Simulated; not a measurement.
Write the native input for the program that does the following.

- Task: single point
- Functional: PBE
- Potentials or basis: built-in PAW
- Cutoff: 420 eV (not typed: the program's choice for these potentials)
- k mesh: 8 × 8 × 4
- Occupations: fermi-dirac, width 0.05 eV
- Spin: no spin polarisation

Crystal: TaAs2.

```
Ta As
1.0
     4.68375   -1.70995    0.00000
     4.68375    1.70995    0.00000
    -3.87457    0.00000    6.77027
Ta As
2 4
Direct
  0.15749 0.15749 0.19616
  0.84251 0.84251 0.80384
  0.40565 0.40565 0.10592
  0.59435 0.59435 0.89408
  0.86025 0.86025 0.47216
  0.13975 0.13975 0.52784
```

The cell is a database's computed one.

The input as run:

input.yaml

```yaml
crystal:
  lattice:
    - [4.683749572, -1.7099525662, 0.0]
    - [4.683749572, 1.7099525662, 0.0]
    - [-3.8745662758, 0.0, 6.7702717248]
  atoms:
    - { symbol: Ta, position: [0.15748994, 0.15748994, 0.19616329] }
    - { symbol: Ta, position: [0.84251006, 0.84251006, 0.80383671] }
    - { symbol: As, position: [0.4056544, 0.4056544, 0.10591713] }
    - { symbol: As, position: [0.5943456, 0.5943456, 0.89408287] }
    - { symbol: As, position: [0.86024681, 0.86024681, 0.47216247] }
    - { symbol: As, position: [0.13975319, 0.13975319, 0.52783753] }
hamiltonian:
  xc: pbe
  pseudopotentials: { kind: paw }
kpoints:
  mp_grid: { grid: [8, 8, 4] }
scf:
  occupations: { method: fermi_dirac, width: 0.05 }
output:
  forces: true
  stress: true
  eigenvalues: true
```

Potentials or basis: built-in PAW.

Run with:

```sh
$ dft run input.yaml --threads 2 --pin off --max-ram 5120MiB --backend cpu --events-out ev --progress --plain --runs-dir out
```

Results of the run:

```json
{"Pressure": "2.1 GPa", "Largest force": "0.205 eV/Å", "Band gap on the k mesh": "none (metal or under the smearing width)"}
```

Run time: 12 s on 2 threads of Arm Neoverse V1, on a shared host, peak memory 0.61 GiB.
